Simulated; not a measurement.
The system is LuSb.

```
Lu Sb
1.0
     0.00000    3.03933    3.03933
     3.03933    0.00000    3.03933
     3.03933    3.03933    0.00000
Lu Sb
1 1
Cartesian
  0.0000 0.0000 0.0000
  3.0393 3.0393 3.0393
```

The cell is a database's computed one.

Base run:

* Program: an electronic-structure code
* Functional: LDA
* Potentials or basis: all-electron LAPW, relativistic spinors
* Cutoff: 221 eV (chosen from the basis error)
* Basis error allowed: 0.001 eV/atom
* k mesh: 6 × 6 × 6
* Occupations: fermi-dirac, width 0.05 eV
* Spin: spin-orbit coupling, no magnetisation

Its results: pressure -5.0 GPa.

**Question.** The run is repeated on the same cell with these changes: functional from LDA to PBEsol. What comes out?

**Answer.** Pressure -2.8 GPa.

PBEsol binds less tightly than LDA, so the same cell stands under more pressure.

Caveats: the k mesh is thin for a metal, which can move the energy by tens of meV per atom.

Of two timed runs behind this (inputs of 2 atoms), the shorter took 1.9 min of wall time and the longer 3 min, on one thread of Arm Neoverse N1 or Arm Neoverse V2. The hosts were shared, and the program was a development build.
